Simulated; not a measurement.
## YCl: what symmetry allows forces and stress to be

```yaml
crystal:
  lattice:
    - [1.86457, 1.07651, 8.56789]
    - [-1.86457, 1.07651, 8.56789]
    - [0.00000, -2.15303, 8.56789]
  atoms:
    - { symbol: Y, position: [0.21696, 0.21696, 0.21696] }
    - { symbol: Y, position: [0.78304, 0.78304, 0.78304] }
    - { symbol: Cl, position: [0.38676, 0.38676, 0.38676] }
    - { symbol: Cl, position: [0.61324, 0.61324, 0.61324] }
```

Level of theory: DFT PBE, scalar-relativistic, plane waves, PAW.

Settings: cutoff 420 eV, Γ-centred mesh 15×15×15 on the computed 4-atom cell, Gaussian smearing of 0.10 eV; no spin polarisation.

This distorted cell has space group R-3m, with 12 operations.

Without a calculation: in which directions can each atom feel a force?

A force must be left unchanged by every operation that keeps its atom in place, so it lies in the space that those operations leave fixed. Atoms that the group maps onto each other feel forces of one size.
| atom | site symmetry | operations at the site | equivalent to atom | allowed force (Cartesian) |
| --- | --- | --- | --- | --- |
| Y1 | 3m | 6 | 1 | along (0.00, 0.00, 1.00) |
| Y2 | 3m | 6 | 1 | along (0.00, 0.00, 1.00) |
| Cl3 | 3m | 6 | 3 | along (0.00, 0.00, 1.00) |
| Cl4 | 3m | 6 | 3 | along (0.00, 0.00, 1.00) |

That leaves 2 independent force components of 12. A relaxation in this cell that keeps the symmetry moves the atoms in these directions alone.

And the stress tensor?

It must be invariant under the point group, which leaves 2 independent components: yz, xz, xy vanish; xx = yy.

Do the computed values obey this?

Yes. Forces (eV/Å):
```
Y1   0.000  0.000  0.357
Y2   0.000  0.000 -0.357
Cl3  0.000  0.000 -0.497
Cl4  0.000  0.000  0.497
```

Stress (GPa, compression positive, xx yy zz yz xz xy): 3.92 3.92 9.47 0.00 0.00 0.00. The program imposes the same operations on density, forces and stress, so this confirms the analysis and is no independent test of the calculation.

The cell holds layers, and where no dispersion correction was added their binding is poorly described.

Cost: 1 run of about 1.2 core-minutes, on Arm Neoverse N1 (shared hosts).